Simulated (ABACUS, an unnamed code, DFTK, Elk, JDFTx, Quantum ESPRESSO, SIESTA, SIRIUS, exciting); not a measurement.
Cost and result for the band gap of Si

The structure is cubic, space group Fd-3m (No. 227). Conventional cell: a = 5.444 Å, b = 5.444 Å, c = 5.444 Å, α = 90.00°, β = 90.00°, γ = 90.00°. Around Si (site symmetry -43m) lie 4 Si at 2.36 Å.

```tsv
rung	level	program and potentials	cutoff (eV)	k mesh	smearing	task	core time	chip	band gap (eV)	miss (eV)	notes
GGA	PBE	Quantum ESPRESSO, SG15 PBE 1.2	544	4 × 4 × 4	fermi-dirac 0.05	single point	-	Intel Xeon 6975P-C Granite Rapids	0.69	-0.41	coarse mesh; mesh may miss the edge
GGA	PBE	unnamed code, PAW datasets made for the crystal	180	8 × 8 × 8	fermi-dirac 0.05	electric field gradients	3.8 s	Intel Xeon Skylake/Cascade Lake	0.63	-0.47	mesh may miss the edge
GGA	PBEsol	ABACUS, PseudoDojo NC SR 0.4.1 PBEsol standard, plane waves	490	8 × 8 × 8	fermi-dirac 0.05	single point	-	Intel Xeon 6975P-C Granite Rapids	0.52	-0.58	mesh may miss the edge
GGA	PBEsol	unnamed code, PAW datasets made for the crystal	180	8 × 8 × 8	fermi-dirac 0.05	band structure	5 s	Arm Neoverse N1	0.49	-0.61	from the band path
LDA	LDA	JDFTx, PseudoDojo-SR-LDA-0.4.1-standard with smoothed tails	435	8 × 8 × 8	fermi-dirac 0.05	band structure	-	Arm Neoverse V1	0.49	-0.61	from the band path
GGA	PBEsol	JDFTx, PseudoDojo-SR-PBEsol-0.4.1-standard with smoothed tails	490	8 × 8 × 8	fermi-dirac 0.05	band structure	-	Arm Neoverse V1	(a)	?	from the band path
GGA	PBEsol	unnamed code, all-electron LAPW, scalar-relativistic	-	8 × 8 × 8	fermi-dirac 0.05	band structure	9.3 s	Arm Neoverse N1	0.49	-0.61	from the band path
LDA	LDA	Elk, all-electron APW+lo	-	8 × 8 × 8	fermi-dirac 0.05	band structure	-	Arm Neoverse V1	0.49	-0.61	from the band path
GGA	PBEsol	SIRIUS, all-electron FP-LAPW, apw+lo standard	-	8 × 8 × 8	fermi-dirac 0.05	single point	-	Arm Neoverse V1	0.52	-0.58	mesh may miss the edge
GGA	PBE	SIESTA, files PseudoDojo sr-pbe-0.4.1-standard, DZP (energy shift 0.003 Ry)	-	8 × 8 × 8	fermi-dirac 0.05	optical spectrum	-	Arm Neoverse V1	0.62	-0.48	atomic basis; mesh may miss the edge
GGA	PBEsol	DFTK, PseudoDojo SR PBEsol 0.4.1 standard (PBEsol)	653	8 × 8 × 8	fermi-dirac 0.05	single point	-	Intel Xeon 6975P-C Granite Rapids	0.52	-0.58	mesh may miss the edge
GGA	PBE	DFTK, PseudoDojo SR PBE 0.5 stringent (PBE)	490	8 × 8 × 8	fermi-dirac 0.05	band structure	-	Intel Xeon Platinum 8259CL Skylake/Cascade Lake	0.58	-0.52	from the band path
GGA	PBE	DFTK, in-house norm-conserving set (PBE, scalar relativistic)	490	8 × 8 × 8	fermi-dirac 0.05	band structure	-	Intel Xeon Platinum 8259CL Skylake/Cascade Lake	0.58	-0.52	from the band path
GGA	PBE	DFTK, SPMS 1.0 (PBE)	1225	8 × 8 × 8	fermi-dirac 0.05	band structure	-	Intel Xeon Platinum 8259CL Skylake/Cascade Lake	0.58	-0.52	from the band path
GGA	PBE	DFTK, SG15 1.2 (PBE)	1225	8 × 8 × 8	fermi-dirac 0.05	band structure	-	Intel Xeon Platinum 8259CL Skylake/Cascade Lake	(b)	?	from the band path
G0W0	G0W0 on LDA	exciting, all-electron LAPW+lo, shipped species files, valence relativity iora*	-	5 × 5 × 5	gaussian 0.005	G0W0 quasiparticle levels	-	AMD EPYC 7R43 Zen 3	1.11	+0.01	bands, basis or mesh of the many-body step not converged
```

Times are single runs on shared hosts and different chips, so they are rough; meshes, cutoffs and the tasks' sizes weigh on the time. All rows: no spin polarisation. Gaps are the least found on the k mesh or the band path, and a mesh can miss the band edges. Smearing widths are in eV. The cell comes from a database and isn't always the measured one. Meshes differ between rows, which moves values too. All levels ran on this one cell, unrelaxed unless noted. Meshes are those of the run's cell of 2 atoms unless a note names another. Misses use the values as printed. Runs on faulty files, with rough fits or with known faults for this quantity aren't shown. No row holds spin-orbit coupling.

Measured: 1.1 eV (arxiv:1111.5263). The runs are for a static lattice.

Task: Estimate the values left out from the other rows.

Result: (a) 0.47 eV, miss -0.63; (b) 0.57 eV, miss -0.53.

Quantum ESPRESSO was version 7.5.
